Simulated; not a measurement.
## LaS: relaxation of cell and atoms with PBE+D4

Crystal: LaS.

```
La S
1.0
     0.00000    2.92700    2.92700
     2.92700    0.00000    2.92700
     2.92700    2.92700    0.00000
La S
1 1
Direct
  0.00000 0.00000 0.00000
  0.50000 0.50000 0.50000
```

```yaml
Program: an electronic-structure code
Task: relaxation of cell and atoms
Functional: PBE
Dispersion: D4
Potentials_or_basis: built-in PAW
Cutoff: "420 eV (not typed: the program's choice for these potentials)"
k_mesh: 8 × 8 × 8
Occupations: fermi-dirac, width 0.05 eV
Spin: no spin polarisation
```

The relaxed volume is 24.71 Å³/atom. The relaxed cell is a = 4.119 Å, b = 4.119 Å, c = 4.119 Å, α = 60.00°, β = 60.00°, γ = 60.00°. The space group after relaxing (to 0.05 Å) is Fm-3m (No. 225), the energy gained by relaxing is 1.5 meV/atom and the ionic steps are 3. The pressure after relaxing is 0.0 GPa.

The path:
| step | energy change (eV) | largest force (eV/Å) | volume (Å³) |
| --- | --- | --- | --- |
| 1 | 0.0000 | 0.0000 | 50.15 |
| 2 | -0.0030 | 0.0000 | 49.43 |
| 3 | -0.0030 | 0.0000 | 49.43 |

Final structure:
```cif
data_structure
_symmetry_space_group_name_H-M 'P 1'
_symmetry_Int_Tables_number 1
_cell_length_a 4.1194
_cell_length_b 4.1194
_cell_length_c 4.1194
_cell_angle_alpha 60.000
_cell_angle_beta 60.000
_cell_angle_gamma 60.000
_cell_volume 49.43
loop_
_atom_site_label
_atom_site_type_symbol
_atom_site_fract_x
_atom_site_fract_y
_atom_site_fract_z
_atom_site_occupancy
La1 La 0.00000 0.00000 0.00000 1
S1 S 0.50000 0.50000 0.50000 1
```

Run time: 4.7 s on 2 threads of Arm Neoverse N1, on a shared host, peak memory 0.33 GiB.

Caveat: the plane-wave basis is chosen anew once the cell has moved, so the energies of steps on either side of that aren't comparable. Spin-orbit coupling is left out, which matters for the levels of La.
